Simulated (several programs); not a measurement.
# What each method gives for GaGeTe (R-3m)

Measured values to be reproduced:
- volume: 27.38 Å³ an atom (from the lattice constants; a, hexagonal cell; 300 K; “Layered topological semimetal GaGeTe: new polytype with non-centrosymmetric structure”; as-grown sample with traces of the beta polytype; 2022; arxiv:2207.02576)

GaGeTe (R-3m) from a database structure, relaxed with r2SCAN+rVV10 in the unnamed code, was computed with several methods. The symmetry is R-3m (No. 166, trigonal); conventional cell a = 4.054 Å, c = 35.004 Å, 27.68 Å³ an atom. Around Ga lie 1 Ge at 2.42 Å and 3 Te at 2.66 Å; around Ge lie 1 Ga at 2.42 Å and 3 Ge at 2.47 Å; around Te lie 3 Ga at 2.66 Å. Calculated for a static, non-magnetic cell.

```cif
data_structure
_symmetry_space_group_name_H-M 'R-3m:H'
_symmetry_Int_Tables_number 166
_cell_length_a 4.0542
_cell_length_b 4.0542
_cell_length_c 35.0043
_cell_angle_alpha 90.000
_cell_angle_beta 90.000
_cell_angle_gamma 120.000
_cell_volume 498.26
loop_
_atom_site_label
_atom_site_type_symbol
_atom_site_symmetry_multiplicity
_atom_site_Wyckoff_symbol
_atom_site_fract_x
_atom_site_fract_y
_atom_site_fract_z
_atom_site_occupancy
Ga1 Ga 6 c 0.00000 0.00000 0.25272 1
Ge1 Ge 6 c 0.00000 0.00000 0.32199 1
Te1 Te 6 c 0.00000 0.00000 0.11653 1
```

Gaps and times are for a single point on this cell; volume and bulk modulus come from each method's own relaxation or energy curve at fixed shape, which is too stiff where a cell has free coordinates or axes. Times are rough, from shared hosts (AMD EPYC; Arm Neoverse V2), and each method has its own mesh and cell size. A double dagger marks a value from a curve with shape and coordinates held. Gaps from k meshes are read at a limited set of points (mesh, symmetry points, PBE's band edges), so each method's own least gap may be somewhat smaller. Minimal bases can be far off for gaps. Times of the plane-wave ladder aren't listed, since it ran on unlike processors and cards. Curves at held shape can't give the bulk modulus of a layered or molecular crystal, so none is listed. d marks a direct gap, i an indirect one (no mark: not told apart), a dash a value that wasn't computed or didn't pass its checks.

```
                              method              kind  gap (eV)  own volume (Å³/atom)  bulk modulus (GPa)  atoms computed  processor time
                          PBE-D3(BJ)         semilocal         –                 27.60                   –               6               –
                        r2SCAN+rVV10         semilocal         –                 27.68                   –               6               –
                              PBE-D4         semilocal         –                 27.33                   –               6               –
light PBE (260 eV and a coarse mesh)  light plane-wave    0.14 d                     –                   –               6             4 s
                                 PBE         semilocal    0.17 d                     –                   –               6               –
                              r2SCAN         semilocal    0.50 d                     –                   –               6               –
                                 LDA         semilocal         0                     –                   –               6               –
                      PBE/SZV (CP2K)       small basis    0.65 d                     –                   –               6               –
                     PBE/DZVP (CP2K)       small basis    0.17 d                     –                   –               6               –
                             PBE+SOC         semilocal    0.10 d                     –                   –               6               –
                             LC-ωPBE            hybrid    4.97 i                     –                   –               6               –
                               HSE06            hybrid    0.87 d                     –                   –               6               –
                                PBE0            hybrid    1.46 d                     –                   –               6               –
```

Against HSE06 (0.87 eV) and with closed or daggered gaps left aside, the nearest gap at the points sampled is that of PBE/SZV (CP2K) (-0.22 eV) and the farthest that of LC-ωPBE (+4.10 eV). HSE06 is only a yardstick of convenience, and nearness to it can be luck.

Runs without a result: GLLB-SC (GPAW) (single point, out of time).

Comparison with experiment:
- Volume, measured 27.38 Å³ an atom: PBE-D3(BJ) +0.8 %, r2SCAN+rVV10 +1.1 %, PBE-D4 -0.2 %.
The calculations are for a static lattice; samples hold vibrations, temperature and, in optical gaps, excitons. A measured value is shown where most reports agree with it, and only for the quantities listed.

Only the rows marked +SOC include spin-orbit coupling.
